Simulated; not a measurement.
InP (F-43m), random displacements

Theory: DFT r2SCAN, scalar-relativistic, plane waves, PAW. The runs took a 500 eV cutoff, a Γ-centred 6×6×6 mesh and Gaussian smearing (0.05 eV). No spin polarisation. Energies are free energies at this smearing, counted from the undisturbed cell; pressure is positive in compression.

The starting cell (as given, not relaxed at this level):

```xyz
8
Lattice="5.8610 0.0000 0.0000 0.0000 -5.8610 0.0000 0.0000 0.0000 -5.8610" Properties=species:S:1:pos:R:3 pbc="T T T"
In    0.0000   -2.9305   -2.9305
In    2.9305    0.0000   -2.9305
In    2.9305   -2.9305    0.0000
In    0.0000    0.0000    0.0000
P     4.3957   -4.3957   -4.3957
P     1.4652   -1.4652   -4.3957
P     1.4652   -4.3957   -1.4652
P     4.3957   -1.4652   -1.4652
```

The atoms are displaced (Å, in the unstrained cell):

| atom | ux | uy | uz |
| --- | --- | --- | --- |
| In1 | 0.036 | 0.021 | -0.066 |
| In2 | 0.014 | 0.000 | -0.005 |
| In3 | -0.004 | -0.014 | 0.008 |
| In4 | -0.001 | -0.005 | 0.001 |
| P5 | -0.007 | -0.006 | 0.022 |
| P6 | -0.017 | -0.035 | -0.018 |
| P7 | 0.058 | 0.018 | 0.041 |
| P8 | -0.080 | 0.021 | 0.018 |

Strain (Voigt, engineering shear): (0.0357, 0.0009, 0.0359, 0.0192, -0.0348, 0.0523).

What are the energy change, the stress and the forces?

ΔE = 45.5 meV/atom; stress (xx, yy, zz, yz, xz, xy; compression positive) (-2.99, -1.46, -2.97, -1.65, 2.05, -2.68) GPa; gap on the mesh 0.53 eV.
```tsv
atom	Fx (eV/Å)	Fy	Fz
In1	-0.44	-0.03	0.57
In2	-0.54	0.35	-0.39
In3	0.00	0.30	-0.23
In4	-0.30	0.31	-0.48
P5	0.35	-0.21	0.18
P6	0.44	0.20	0.35
P7	-0.54	-0.32	-0.24
P8	1.03	-0.61	0.25
```

Cost: 1 run of about 3.2 core-minutes, on Arm Neoverse V2 (shared hosts).